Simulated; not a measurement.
Crystal: TaCuN2.

```
Ta Cu N
1.0
     1.56800    0.90529    5.81267
    -1.56800    0.90529    5.81267
     0.00000   -1.81057    5.81267
Ta Cu N
1 1 2
Cartesian
  0.0000 0.0000 8.7190
  0.0000 0.0000 0.0000
  0.0000 0.0000 15.3629
  0.0000 0.0000 2.0751
```

```yaml
Program: an electronic-structure code
Task: single point
Functional: PBEsol
Potentials_or_basis: all-electron LAPW, scalar-relativistic
Cutoff: 449 eV (chosen from the basis error)
Basis_error_allowed: 0.001 eV/atom
k_mesh: 10 × 10 × 10
Occupations: fermi-dirac, width 0.05 eV
Spin: no spin polarisation
```

On this cell: pressure 17.3 GPa; largest force 6.382 eV/Å; band gap on the k mesh 0.94 eV, indirect (least direct gap 1.38 eV).

The same run follows on a disturbed copy (atoms moved at random, drawn with an rms of 0.05 Å):

```
CELL_PARAMETERS angstrom
1.56800 0.90529 5.81267
-1.56800 0.90529 5.81267
0.00000 -1.81057 5.81267
ATOMIC_POSITIONS crystal
Ta 0.48658 0.52746 0.48767
Cu 0.99817 0.00461 0.00294
N 0.88661 0.88414 0.87167
N 0.13081 0.10698 0.12200
```

**Question.** What does the disturbed cell give?

**Answer.** The energy moves by +52.3 meV/atom; pressure 19.9 GPa; largest force 7.018 eV/Å; band gap on the k mesh 1.12 eV, indirect (least direct gap 1.34 eV).

Forces on the atoms (eV/Å):
```
Ta   1.416 -0.458  0.246
Cu   0.119  0.014 -0.113
N   -0.167 -0.379  6.701
N   -1.369  0.823 -6.834
```

Stress tensor (GPa, compression positive):
```
29.89 -1.86  3.10
-1.86 26.20 -3.12
 3.10 -3.12  3.68
```

Caveats: spin-orbit coupling is left out, which moves the levels of the heavy elements; so large a pressure means that the cell lies far from this level's equilibrium, or that cutoff or potentials fall short (some runs); forces of over 1 eV/Å show positions far from the minimum, so gaps and moduli don't describe the material at rest (some runs).

A k mesh can miss the band edges.

Time and hardware: of two timed runs behind this (PBEsol single point; inputs of 4 atoms), the shorter took 88 s of wall time and the longer 12 min, on 2 threads of Arm Neoverse V2. Launch command: `dft run input.yaml --threads 2 --pin off --max-ram 8192MiB --backend cpu --events-out ev --progress --plain --runs-dir out`. The hosts were shared with other jobs. The program was a development build.
